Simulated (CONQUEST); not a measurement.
## ZrPRu under changes of volume

One of the cells (15.268 Å³/atom); the others are scaled copies at fixed shape and fractional positions:

```xyz
12
Lattice="3.8828 0.0000 0.0000 0.0000 6.4515 0.0000 0.0000 0.0000 7.3137" Properties=species:S:1:pos:R:3 pbc="T T T"
Ru    2.9121    4.1992    0.4461
Ru    2.9121    0.9735    3.2108
Ru    0.9707    5.4780    4.1030
Ru    0.9707    2.2523    6.8677
Zr    0.9707    3.0900    2.3279
Zr    2.9121    0.1358    5.9848
Zr    0.9707    6.3157    1.3290
Zr    2.9121    3.3616    4.9858
P     2.9121    5.0062    2.7748
P     2.9121    1.7805    0.8821
P     0.9707    1.4453    4.5390
P     0.9707    4.6710    6.4316
```

The cell comes from a database or a generator and needn't be the stable form of this composition.

* Program: CONQUEST 1.3
* Functional: PBE
* Potentials or basis: PseudoDojo NC PBE, DZ, grid of 40 × 64 × 72 points
* k mesh: 7 × 4 × 4
* Occupations: fermi-dirac, width 0.05 eV
* Spin: no spin polarisation

| volume (Å³/atom) | energy over the lowest point (meV/atom) | pressure (GPa) | largest force (eV/Å) |
| --- | --- | --- | --- |
| 14.351 | ? | ? | ? |
| 14.657 | 73.12 | 20.7 | 0.967 |
| 14.962 | 39.55 | 14.7 | 0.864 |
| 15.268 | 16.64 | 9.4 | 0.759 |
| 15.573 | 3.72 | 4.2 | 0.665 |
| 15.878 | 0.00 | -0.2 | 0.595 |
| 16.184 | 4.16 | -4.1 | 0.529 |

What does the run at 14.351 Å³/atom give?

Energy over the lowest point 118.88 meV/atom; pressure 27.8 GPa; largest force 1.074 eV/Å.

Worked out: A Birch-Murnaghan fit of order 3 (a polynomial in V^(-2/3)) to the other rows has its minimum at 15.87 Å³/atom with B0 = V·E''(V) = 223 GPa and B' = 3.9 at fixed shape and positions, which overstates the stiffness. It gives 118.94 meV/atom at 14.351 Å³/atom, against the run's 118.88, and -dE/dV = 27.4 GPa, against 27.8.

Energies are extrapolated to zero smearing.

Caveats: the atomic basis is small; the basis of atomic orbitals isn't converged, which shifts pressures, moduli and gaps; forces of over 1 eV/Å show positions far from the minimum, so gaps and moduli don't describe the material at rest (some runs).

Timing: 7 timed runs behind this (PBE equation of state) took 96 s to 1.8 min of wall time each (median 1.7 min), on one thread of AMD EPYC 9R45 (Zen 5). Launch command: `OMP_NUM_THREADS=1 Conquest`. The hosts were shared with other jobs, which can slow a run.
